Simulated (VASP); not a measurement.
Set up this calculation in VASP 6.6.1, as the native input.

| Property | Result |
| --- | --- |
| Task | relaxation of cell and atoms |
| Functional | LDA |
| Potentials or basis | VASP PAW LDA potentials, release 64 (In_d, Ga_d, P) |
| Cutoff | 600 eV |
| k mesh | 8 × 8 × 8 |
| Occupations | gaussian, width 0.02 eV |
| Spin | no spin polarisation |
| Ladder | gaps |
| Further INCAR settings | ALGO = Normal; EDIFF = 1e-07; IBRION = 2; EDIFFG = -0.02; NSW = 60; ISIF = 3 |

The structure of InGaP2 lies in POSCAR:

```
InGaP2
1.0
    2.0273717651      1.1705036343      6.6343427726
   -2.0273717651      1.1705036343      6.6343427726
    0.0000000000     -2.3410072687      6.6343427726
In Ga P
1 1 2
Direct
    0.4997530000      0.4997530000      0.4997530000
    0.9997810000      0.9997810000      0.9997810000
    0.3700420000      0.3700420000      0.3700420000
    0.8804250000      0.8804250000      0.8804250000
```

The cell comes from a database or a generator and needn't be the stable form of this composition.

One way to write it, as run:

INCAR

```
ALGO = Normal
EDIFF = 1E-7
EDIFFG = -0.02
ENCUT = 600
GGA = CA
IBRION = 2
ISIF = 3
ISMEAR = 0
KPAR = 2
LASPH = T
LCHARG = F
LREAL = F
LWAVE = F
NELM = 100
NSW = 60
PREC = Accurate
SIGMA = 0.02
```

KPOINTS

```
k-points
0
Gamma
  8 8 8
```

Potentials or basis: VASP PAW LDA potentials, release 64 (In_d, Ga_d, P).

Command:

```bash
$ cat potpaw_LDA.64/In_d/POTCAR potpaw_LDA.64/Ga_d/POTCAR potpaw_LDA.64/P/POTCAR > POTCAR
$ mpirun -np 2 vasp_std > vasp.out
```

It gave:

- Relaxed volume: 22.17 Å³/atom
- Relaxed cell: a = 6.897 Å, b = 6.897 Å, c = 6.897 Å, α = 33.44°, β = 33.44°, γ = 33.44°
- Space group after relaxing (to 0.05 Å): R3m (No. 160)
- Energy gained by relaxing: 21.0 meV/atom
- Ionic steps: 7
- Pressure after relaxing: -0.1 GPa
- Largest force after relaxing: 0.010 eV/Å
- Band gap on the k mesh: 0.69 eV, direct

Caveat: spin-orbit coupling is left out, which moves the levels of the heavy elements.

Run time: 7.5 min on 2 MPI ranks on Intel(R) Xeon(R) 6975P-C (Granite Rapids), with other jobs on the host, peak memory 0.48 GiB a rank.
